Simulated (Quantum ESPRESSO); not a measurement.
# TiMo (Cmmm) in Quantum ESPRESSO: reference runs, part 2 of 2

Quantum ESPRESSO 7.5. The steps go on from the part before.

## 6. Single point, PBE, 15.99 Å³/atom

File pw.in:

```
&CONTROL
  calculation = 'scf'
  prefix = 'pwscf'
  outdir = './tmp'
  pseudo_dir = './pseudo'
  tstress = .true.
  disk_io = 'nowf'
/
&SYSTEM
  ibrav = 0
  nat = 2
  ntyp = 2
  ecutwfc = 60
  ecutrho = 440
  nbnd = 20
  occupations = 'smearing'
  smearing = 'fd'
  degauss = 0.00367493
/
&ELECTRONS
  conv_thr = 4d-10
  electron_maxstep = 120
  mixing_beta = 0.5
/
ATOMIC_SPECIES
Mo    95.9500 Mo_ONCV_PBE-1.0.oncvpsp.upf
Ti    47.8670 ti_pbe_v1.4.uspp.F.UPF
CELL_PARAMETERS angstrom
   1.5935720000   -2.3604228448    0.0000000000
   1.5935720000    2.3604228448    0.0000000000
   0.0000000000    0.0000000000    4.2507215034
ATOMIC_POSITIONS crystal
Mo     0.0000000000    0.0000000000    0.0000000000
Ti     0.5000000000    0.5000000000    0.5000000000
K_POINTS automatic
10 10 6 0 0 0
```

Potentials or basis: SSSP 1.3 efficiency PBE.

Started as:

```console
$ OMP_NUM_THREADS=1 mpirun -n 2 pw.x -nk 2 -in pw.in > pw.out
```

pw.out:

```text
This program is part of the open-source Quantum ESPRESSO suite
     for quantum simulation of materials; please cite
[... 13 lines left out ...]
     --------------------
     sticks:   dense  smooth     PW     G-vecs:    dense   smooth      PW
     Sum         933     511    173                33557    13557    2547

     Using Slab Decomposition

     bravais-lattice index     =            0
     lattice parameter (alat)  =       5.3819  a.u.
     unit-cell volume          =     215.7997 (a.u.)^3
     number of atoms/cell      =            2
     number of atomic types    =            2
     number of electrons       =        26.00
     number of Kohn-Sham states=           20
     kinetic-energy cutoff     =      60.0000  Ry
     charge density cutoff     =     440.0000  Ry
     scf convergence threshold =      4.0E-10
     mixing beta               =       0.5000
     number of iterations used =            8  plain     mixing
     Exchange-correlation=  SLA  PW   PBX  PBC
                           (   1   4   3   4   0   0   0)

     celldm(1)=   5.381928  celldm(2)=   0.000000  celldm(3)=   0.000000
     celldm(4)=   0.000000  celldm(5)=   0.000000  celldm(6)=   0.000000

     crystal axes: (cart. coord. in units of alat)
               a(1) = (   0.559542  -0.828802   0.000000 )
               a(2) = (   0.559542   0.828802   0.000000 )
               a(3) = (   0.000000   0.000000   1.492532 )

     reciprocal axes: (cart. coord. in units 2 pi/alat)
               b(1) = (  0.893588 -0.603280  0.000000 )
               b(2) = (  0.893588  0.603280 -0.000000 )
               b(3) = ( -0.000000  0.000000  0.670002 )

     PseudoPot. # 1 for Mo read from file:
     Mo_ONCV_PBE-1.0.oncvpsp.upf
     Pseudo is Norm-conserving, Zval = 14.0
     Generated using ONCVPSP code by D. R. Hamann
     Using radial grid of 1526 points,  6 beta functions with:
                l(1) =   0
                l(2) =   0
                l(3) =   1
                l(4) =   1
                l(5) =   2
                l(6) =   2

     PseudoPot. # 2 for Ti read from file:
     ti_pbe_v1.4.uspp.F.UPF
     Pseudo is Ultrasoft + core correction, Zval = 12.0
     Generated by new atomic code, or converted to UPF format
     Using radial grid of  851 points,  6 beta functions with:
                l(1) =   0
                l(2) =   0
                l(3) =   1
                l(4) =   1
                l(5) =   2
                l(6) =   2
     Q(r) pseudized with  6 coefficients,  rinner =    1.000   1.000   1.000
                                                       1.000   1.000

     atomic species   valence    mass     pseudopotential
     Mo               14.00    95.95000     Mo( 1.00)
     Ti               12.00    47.86700     Ti( 1.00)

      8 Sym. Ops., with inversion, found

   Cartesian axes

     site n.     atom                  positions (alat units)
         1        Mo     tau(   1) = (   0.0000000   0.0000000   0.0000000  )
         2        Ti     tau(   2) = (   0.5595420   0.0000000   0.7462660  )

     number of k points=   124  Fermi-Dirac smearing, width (Ry)=  0.0037

     Number of k-points >= 100: set verbosity='high' to print them.

     Dense  grid:    33557 G-vectors     FFT dimensions: (  36,  36,  54)

     Smooth grid:    13557 G-vectors     FFT dimensions: (  27,  27,  40)

     Check: negative core charge=   -0.000003

     Initial potential from superposition of free atoms

     starting charge      24.9990, renormalised to      26.0000

     negative rho (up, down):  9.607E-04 0.000E+00
     Starting wfcs are   20 randomized atomic wfcs

     Self-consistent Calculation

     iteration #  1     ecut=    60.00 Ry     beta= 0.50
     Davidson diagonalization with overlap
     ethr =  1.00E-02,  avg # of iterations =  3.1

     negative rho (up, down):  4.172E-04 0.000E+00

     total energy              =    -254.28836284 Ry
     estimated scf accuracy    <       3.64489254 Ry

     iteration #  2     ecut=    60.00 Ry     beta= 0.50
     Davidson diagonalization with overlap
     ethr =  1.00E-02,  avg # of iterations =  2.8

     negative rho (up, down):  5.095E-04 0.000E+00

     total energy              =    -255.70194997 Ry
     estimated scf accuracy    <      13.05636557 Ry

     iteration #  3     ecut=    60.00 Ry     beta= 0.50
     Davidson diagonalization with overlap
     ethr =  1.00E-02,  avg # of iterations =  2.2

     negative rho (up, down):  5.050E-04 0.000E+00

     total energy              =    -256.61583557 Ry
     estimated scf accuracy    <       1.39439074 Ry

     iteration #  4     ecut=    60.00 Ry     beta= 0.50
     Davidson diagonalization with overlap
     ethr =  5.36E-03,  avg # of iterations =  1.0

     negative rho (up, down):  5.438E-04 0.000E+00

     total energy              =    -256.52489164 Ry
     estimated scf accuracy    <       1.47388044 Ry

     iteration #  5     ecut=    60.00 Ry     beta= 0.50
     Davidson diagonalization with overlap
     ethr =  5.36E-03,  avg # of iterations =  1.1

     negative rho (up, down):  8.361E-04 0.000E+00

     total energy              =    -256.27799169 Ry
     estimated scf accuracy    <       0.94040089 Ry

     iteration #  6     ecut=    60.00 Ry     beta= 0.50
     Davidson diagonalization with overlap
     ethr =  3.62E-03,  avg # of iterations =  1.9

     negative rho (up, down):  5.989E-04 0.000E+00

     total energy              =    -256.39218640 Ry
     estimated scf accuracy    <       0.15640003 Ry

     iteration #  7     ecut=    60.00 Ry     beta= 0.50
     Davidson diagonalization with overlap
     ethr =  6.02E-04,  avg # of iterations =  1.5

     negative rho (up, down):  5.984E-04 0.000E+00

     total energy              =    -256.40760625 Ry
     estimated scf accuracy    <       0.00904820 Ry

     iteration #  8     ecut=    60.00 Ry     beta= 0.50
     Davidson diagonalization with overlap
     ethr =  3.48E-05,  avg # of iterations =  3.0

     negative rho (up, down):  5.637E-04 0.000E+00

     total energy              =    -256.40616518 Ry
     estimated scf accuracy    <       0.02933474 Ry

     iteration #  9     ecut=    60.00 Ry     beta= 0.50
     Davidson diagonalization with overlap
     ethr =  3.48E-05,  avg # of iterations =  1.8

     negative rho (up, down):  5.473E-04 0.000E+00

     total energy              =    -256.40888998 Ry
     estimated scf accuracy    <       0.00021039 Ry

     iteration # 10     ecut=    60.00 Ry     beta= 0.50
     Davidson diagonalization with overlap
     ethr =  8.09E-07,  avg # of iterations =  3.7

     negative rho (up, down):  5.553E-04 0.000E+00

     total energy              =    -256.40805274 Ry
     estimated scf accuracy    <       0.00761358 Ry

     iteration # 11     ecut=    60.00 Ry     beta= 0.50
     Davidson diagonalization with overlap
     ethr =  8.09E-07,  avg # of iterations =  3.1

     negative rho (up, down):  5.562E-04 0.000E+00

     total energy              =    -256.40875930 Ry
     estimated scf accuracy    <       0.00001242 Ry

     iteration # 12     ecut=    60.00 Ry     beta= 0.50
     Davidson diagonalization with overlap
     ethr =  4.78E-08,  avg # of iterations =  1.9

     negative rho (up, down):  5.550E-04 0.000E+00

     total energy              =    -256.40874941 Ry
     estimated scf accuracy    <       0.00004424 Ry

     iteration # 13     ecut=    60.00 Ry     beta= 0.50
     Davidson diagonalization with overlap
     ethr =  4.78E-08,  avg # of iterations =  2.1

     negative rho (up, down):  5.553E-04 0.000E+00

     total energy              =    -256.40875562 Ry
     estimated scf accuracy    <       0.00000691 Ry

     iteration # 14     ecut=    60.00 Ry     beta= 0.50
     Davidson diagonalization with overlap
     ethr =  2.66E-08,  avg # of iterations =  1.0

     negative rho (up, down):  5.554E-04 0.000E+00

     total energy              =    -256.40875606 Ry
     estimated scf accuracy    <       0.00000009 Ry

     iteration # 15     ecut=    60.00 Ry     beta= 0.50
     Davidson diagonalization with overlap
     ethr =  3.63E-10,  avg # of iterations =  1.6

     negative rho (up, down):  5.555E-04 0.000E+00

     total energy              =    -256.40875607 Ry
     estimated scf accuracy    <       0.00000001 Ry

     iteration # 16     ecut=    60.00 Ry     beta= 0.50
     Davidson diagonalization with overlap
     ethr =  4.66E-11,  avg # of iterations =  1.5

     negative rho (up, down):  5.555E-04 0.000E+00

     End of self-consistent calculation

     Number of k-points >= 100: set verbosity='high' to print the bands.

     the Fermi energy is    17.2780 ev

!    total energy              =    -256.40875607 Ry
     estimated scf accuracy    <          6.6E-11 Ry
     smearing contrib. (-TS)   =      -0.00133002 Ry
     internal energy E=F+TS    =    -256.40742605 Ry

     The total energy is F=E-TS. E is the sum of the following terms:
     one-electron contribution =     -59.50122051 Ry
     hartree contribution      =      42.24780182 Ry
     xc contribution           =     -33.75037503 Ry
     ewald contribution        =    -205.40363233 Ry

     convergence has been achieved in  16 iterations

     Computing stress (Cartesian axis) and pressure

     negative rho (up, down):  5.555E-04 0.000E+00
          total   stress  (Ry/bohr**3)                   (kbar)     P=       -4.79
  -0.00002378  -0.00000000   0.00000000           -3.50       -0.00        0.00
   0.00000000  -0.00011915   0.00000000            0.00      -17.53        0.00
   0.00000000   0.00000000   0.00004529            0.00        0.00        6.66

=------------------------------------------------------------------------------=
   JOB DONE.
=------------------------------------------------------------------------------=
```

It took 42 s on 2 MPI ranks of AMD EPYC 7R43 (Zen 3), shared host; peak memory 0.28 GiB.

What came out:

```
Free energy            : -3488.6188 eV
Pressure               : -0.5 GPa
Band gap on the k mesh : none (metal or under the smearing width)
```

## 7. Single point, PBE, 16.31 Å³/atom

Edit pw.in of step 6 so:

```diff
@@ -28,5 +28,5 @@
 CELL_PARAMETERS angstrom
-   1.5935720000   -2.3604228448    0.0000000000
-   1.5935720000    2.3604228448    0.0000000000
-   0.0000000000    0.0000000000    4.2507215034
+   1.6041257645   -2.3760552397    0.0000000000
+   1.6041257645    2.3760552397    0.0000000000
+   0.0000000000    0.0000000000    4.2788727973
 ATOMIC_POSITIONS crystal
```

Started as:

```console
$ OMP_NUM_THREADS=1 mpirun -n 2 pw.x -nk 2 -in pw.in > pw.out
```

Wall time 48 s (2 MPI ranks of AMD EPYC 7R43 (Zen 3), shared host); peak memory 0.3 GiB.

The run converged. Its results:

| Property | Result |
| --- | --- |
| Free energy | -3488.6104 eV |
| Pressure | -3.8 GPa |
| Band gap on the k mesh | none (metal or under the smearing width) |

## 8. Single point, PBE, 16.63 Å³/atom

Edit pw.in of step 7 so:

```diff
@@ -28,5 +28,5 @@
 CELL_PARAMETERS angstrom
-   1.6041257645   -2.3760552397    0.0000000000
-   1.6041257645    2.3760552397    0.0000000000
-   0.0000000000    0.0000000000    4.2788727973
+   1.6145424575   -2.3914846022    0.0000000000
+   1.6145424575    2.3914846022    0.0000000000
+   0.0000000000    0.0000000000    4.3066584642
 ATOMIC_POSITIONS crystal
```

Started as:

```console
$ OMP_NUM_THREADS=1 mpirun -n 2 pw.x -nk 2 -in pw.in > pw.out
```

It took 65 s on 2 MPI ranks of AMD EPYC 7R43 (Zen 3), shared host; peak memory 0.28 GiB.

It converged, with:

* Free energy: -3488.5894 eV
* Pressure: -6.8 GPa
* Band gap on the k mesh: none (metal or under the smearing width)

## 9. Single point, PBE, 16.95 Å³/atom

Edit pw.in of step 8 so:

```diff
@@ -28,5 +28,5 @@
 CELL_PARAMETERS angstrom
-   1.6145424575   -2.3914846022    0.0000000000
-   1.6145424575    2.3914846022    0.0000000000
-   0.0000000000    0.0000000000    4.3066584642
+   1.6248264447   -2.4067173989    0.0000000000
+   1.6248264447    2.4067173989    0.0000000000
+   0.0000000000    0.0000000000    4.3340901494
 ATOMIC_POSITIONS crystal
```

Potentials or basis: SSSP 1.3 efficiency PBE.

Started as:

```console
$ OMP_NUM_THREADS=1 mpirun -n 2 pw.x -nk 2 -in pw.in > pw.out
```

Run time: 52 s. Hardware: 2 MPI ranks of AMD EPYC 7R43 (Zen 3), shared host; peak memory 0.3 GiB.

It converged, with:

- Free energy: -3488.5569 eV
- Pressure: -9.5 GPa
- Band gap on the k mesh: none (metal or under the smearing width)

## 10. Equation of state, PBE

Potentials or basis: SSSP 1.3 efficiency PBE.

This step only gathers the single runs of the series.

What came out:

```
Equilibrium volume                        : 15.95 Å³/atom
Bulk modulus at fixed shape and positions : 175 GPa
Pressure derivative of the bulk modulus   : 3.8
```

Energy against volume, from the lowest point:
```
volume (Å³/atom)  energy (meV/atom)
          15.030              31.68
          15.350              12.99
          15.669               2.69
          15.989               0.00
          16.309               4.23
          16.629              14.74
          16.948              30.95
```

Caveat: the cell was scaled at fixed shape and fractional positions, which overstates the stiffness of a crystal with free parameters, most of all of layers and chains.
